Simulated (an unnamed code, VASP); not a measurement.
# Two plane-wave programs on GaP

The input INCAR:

```
PREC = Accurate
ENCUT = 600
EDIFF = 1E-7
ISMEAR = -1
SIGMA = 0.05
LREAL = F
LASPH = T
NELM = 100
ALGO = Normal
ISIF = 3
LWAVE = F
LCHARG = F
GGA = PE
IVDW = 12
IBRION = 2
NSW = 60
EDIFFG = -0.01
```

The input KPOINTS:

```
regular mesh
0
Gamma
  8 8 4
```

File POSCAR:

```
GaP
1.0
    3.8417188846      0.0000000000      0.0000000000
   -1.9208594423      3.3270261483      0.0000000000
    0.0000000000      0.0000000000      6.3329327300
Ga P
2 2
Direct
    0.3333333333      0.6666666667      0.0000544900
    0.6666666667      0.3333333333      0.5000544900
    0.3333333333      0.6666666667      0.3739455100
    0.6666666667      0.3333333333      0.8739455100
```

input.yaml

```yaml
crystal:
  lattice:
    - [3.8417188846, 0.0, 0.0]
    - [-1.9208594423, 3.3270261483, 0.0]
    - [0.0, 0.0, 6.33293273]
  atoms:
    - { symbol: Ga, position: [0.3333333333, 0.6666666667, 5.449e-05] }
    - { symbol: Ga, position: [0.6666666667, 0.3333333333, 0.50005449] }
    - { symbol: P, position: [0.3333333333, 0.6666666667, 0.37394551] }
    - { symbol: P, position: [0.6666666667, 0.3333333333, 0.87394551] }
hamiltonian:
  xc: pbe
  pseudopotentials: { kind: paw }
  dispersion: d3bj
kpoints:
  mp_grid: { grid: [8, 8, 4] }
scf:
  occupations: { method: fermi_dirac, width: 0.05 }
output:
  forces: true
  stress: true
  eigenvalues: true
relax:
  f_tol: 0.01
  max_steps: 40
  cell: { stress_tol: 0.05 }
```

Measurements of this composition are mostly on another form, of space group No. 216.

Alike in both runs: task relaxation of cell and atoms; functional PBE; dispersion D3(BJ); k mesh 8 × 8 × 4; occupations fermi-dirac, width 0.05 eV; no spin polarisation.

|  | VASP | unnamed code |
| --- | --- | --- |
| version | VASP 6.6.1 | unnamed code |
| potentials or method | VASP PAW PBE potentials, release 64 (Ga_d, P) | unnamed-code PAW |
| plane-wave cutoff (eV) | 600 | 420 |
| valence electrons in the cell | 36 | 36 |

```tsv
	VASP	unnamed code	unnamed code less VASP
gap on the k mesh at the Fermi level, each at its own relaxed structure (eV)	1.38	1.38	+0.002
relaxed volume (Å³/atom)	20.17	20.18	+0.011
relaxed cell length with the largest relative difference (Å)	6.327	6.329	+0.0020
```

Caveats: the plane-wave basis is chosen anew once the cell has moved, so the energies of steps on either side of that aren't comparable (unnamed code). A k mesh can miss the band edges.

How long it took:

- unnamed code: 12 s of wall time on 2 threads of an Intel Xeon at 2.7 GHz, started by `dft run input.yaml --threads 2 --pin off --max-ram 5632MiB --backend cpu --events-out ev --progress --plain --runs-dir out`.

Each time is that of a single run on a shared host, so it is rough. The unnamed code's time covers its whole relaxation, of 4 steps. The unnamed code was a development build.
